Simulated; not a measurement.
The system is Nb3B4.

```xyz
7
Lattice="-1.5685 1.6525 7.4100 1.5685 -1.6525 7.4100 1.5685 1.6525 -7.4100" Properties=species:S:1:pos:R:3 pbc="T T T"
Nb    1.5685    0.0000    0.0000
Nb    0.0000    0.0000   12.1524
Nb    0.0000    0.0000    2.6676
B     0.0000    0.0000    9.2477
B     0.0000    0.0000    5.5723
B     0.0000    1.6525    0.8299
B     1.5685    0.0000    6.5801
```

```yaml
Program: an electronic-structure code
Task: relaxation of cell and atoms
Functional: r2SCAN
Potentials_or_basis: built-in PAW
Cutoff: "500 eV (not typed: the program's choice for these potentials)"
k_mesh: 12 × 12 × 12
Occupations: fermi-dirac, width 0.05 eV
Spin: no spin polarisation
```

At the start: volume 10.98 Å³/atom.

Where does the relaxation end?

It ends after 7 steps and the volume is 10.46 Å³/atom (-4.7 %); space group Immm (No. 71, to 0.05 Å).

Step by step:
```
step  energy change (eV)  largest force (eV/Å)  volume (Å³)
   1              0.0000                2.7055        76.83
   2             -0.5428                1.2907        72.18
   3             -0.6138                0.5299        72.90
   4             -0.6360                0.0735        73.31
   5             -0.6381                0.0140        73.21
   6             -0.6381                0.0013        73.21
   7             -0.6365                0.0014        73.21
```

Final structure:
```yaml
crystal:
  lattice:
    - [-1.57248, 1.65170, 7.04640]
    - [1.57248, -1.65170, 7.04640]
    - [1.57248, 1.65170, -7.04640]
  atoms:
    - { symbol: Nb, position: [0.00000, 0.50000, 0.50000] }
    - { symbol: Nb, position: [0.81506, 0.81506, 0.00000] }
    - { symbol: Nb, position: [0.18494, 0.18494, 0.00000] }
    - { symbol: B, position: [0.63230, 0.63230, 0.00000] }
    - { symbol: B, position: [0.36770, 0.36770, 0.00000] }
    - { symbol: B, position: [0.56419, 0.06419, 0.50000] }
    - { symbol: B, position: [0.43581, 0.93581, 0.50000] }
```

Caveat: the plane-wave basis is chosen anew once the cell has moved, so the energies of steps on either side of that aren't comparable; the PAW data sets come from PBE, with cores solved anew for the run's functional, which leaves a small shift of forces and pressure.

The r2SCAN cell relaxation behind this (7 atoms in its input) needed 4.7 min on 4 threads of Intel Xeon at 2.5 GHz (Skylake/Cascade Lake), with a peak memory of 1.1 GiB. The command was `dft run input.yaml --threads 4 --pin off --max-ram 11264MiB --backend cpu --events-out ev --progress --plain --runs-dir out`. The host was shared, and the program was a development build.
